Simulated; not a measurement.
Crystal: NbW.

```xyz
2
Lattice="1.6174 -2.2736 0.0000 1.6174 2.2736 0.0000 0.0000 0.0000 4.5985" Properties=species:S:1:pos:R:3 pbc="T T T"
W     1.6174    0.0000    2.2992
Nb    0.0000    0.0000    0.0000
```

The cell comes from a database or a generator and needn't be the stable form of this composition.

```yaml
Program: an electronic-structure code
Task: relaxation of cell and atoms
Functional: PBEsol
Potentials_or_basis: built-in PAW
Cutoff: "420 eV (not typed: the program's choice for these potentials)"
k_mesh: 10 × 10 × 6
Occupations: fermi-dirac, width 0.05 eV
Spin: no spin polarisation
```

At the start: volume 16.91 Å³/atom.

Problem. Where does the relaxation end?

Solution. It ends after 6 steps and the volume is 16.43 Å³/atom (-2.8 %); space group Cmmm (No. 65, to 0.05 Å).

Step by step:
```csv
step,energy change (eV),largest force (eV/Å),volume (Å³)
1,0.0000,0.0000,33.82
2,-0.0207,0.0000,32.98
3,-0.0210,0.0000,32.86
4,-0.0210,0.0000,32.86
5,-0.0210,0.0000,32.87
6,-0.0208,0.0000,32.87
```

Final structure:
```yaml
crystal:
  lattice:
    - [1.59991, -2.25568, 0.00000]
    - [1.59991, 2.25568, 0.00000]
    - [0.00000, 0.00000, 4.55335]
  atoms:
    - { symbol: W, position: [0.50000, 0.50000, 0.50000] }
    - { symbol: Nb, position: [0.00000, 0.00000, 0.00000] }
```

Caveat: the plane-wave basis is chosen anew once the cell has moved, so the energies of steps on either side of that aren't comparable; the PAW data sets come from PBE, with cores solved anew for the run's functional, which leaves a small shift of forces and pressure.

The PBEsol cell relaxation behind this (2 atoms in its input) needed 15 s (wall time) on 2 threads of Arm Neoverse V1, with a peak memory of 0.36 GiB. Command: `dft run input.yaml --threads 2 --pin off --max-ram 5632MiB --backend cpu --events-out ev --progress --plain --runs-dir out`. The host was shared, so the time is rough. The program was a development build.
